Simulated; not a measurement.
CsI:

```
CELL_PARAMETERS angstrom
4.56670 0.00000 0.00000
0.00000 4.56670 0.00000
0.00000 0.00000 4.56670
ATOMIC_POSITIONS crystal
Cs 0.00000 0.00000 0.00000
I 0.50000 0.50000 0.50000
```

Program: an electronic-structure code. Alike in all runs: potentials or basis built-in PAW; cell as given; k mesh 6 × 6 × 6.

Question: Order these runs on this cell by their band gap on the k mesh, lowest first.
A. level BPBE; spin off; cutoff (eV) 420; smearing fermi-dirac 0.05 eV; points for each segment of the path 14
B. level LDA; spin SOC, no magnetisation; cutoff (eV) 420; smearing fermi-dirac 0.05 eV; points for each segment of the path 14
C. level r2SCAN; spin off; cutoff (eV) 500; smearing fixed

Answer: B (3.28 eV), A (3.97 eV), C (4.62 eV).

Caveats: spin-orbit coupling is left out, which moves the levels of the heavy elements (some runs).

A k mesh can miss the band edges.

Cost: 3 timed runs behind this (inputs of 2 atoms) took 3.5 to 45 s of wall time each, on 2 threads of Arm Neoverse V2. The hosts were shared with other jobs. The program was a development build.
